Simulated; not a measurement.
Input and command of a plane-wave DFT calculation:

```yaml
crystal:
  lattice:
    - [3.25416, 0.0, 0.0]
    - [0.0, 3.25416, 0.0]
    - [0.0, 0.0, 3.0992]
  atoms:
    - { symbol: Mg, position: [0.0, 0.0, 0.0] }
    - { symbol: Rh, position: [0.5, 0.5, 0.5] }
basis:
  ecutwfc: 500
kpoints:
  mp_grid: { grid: [16, 16, 16] }
hamiltonian:
  xc: r2scan
scf:
  occupations: { method: gaussian, width: 0.15 }
output:
  forces: true
  stress: true
  eigenvalues: true
```

```bash
dft run input.yaml --threads 1 --pin off --max-ram 2560MiB --backend cpu --events-out ev --progress --plain --runs-dir out
```

Processor: Arm Neoverse V1, 1 thread, on a host shared with other jobs.

Q: Estimate time, memory and problem size.

A: About 26 s on 1 thread of Arm Neoverse V1, with other jobs on the host, peak memory 0.55 GiB. It solves 18 bands at 405 k points (the mesh reduced by symmetry) with about 839 plane waves, in 7 SCF iterations.
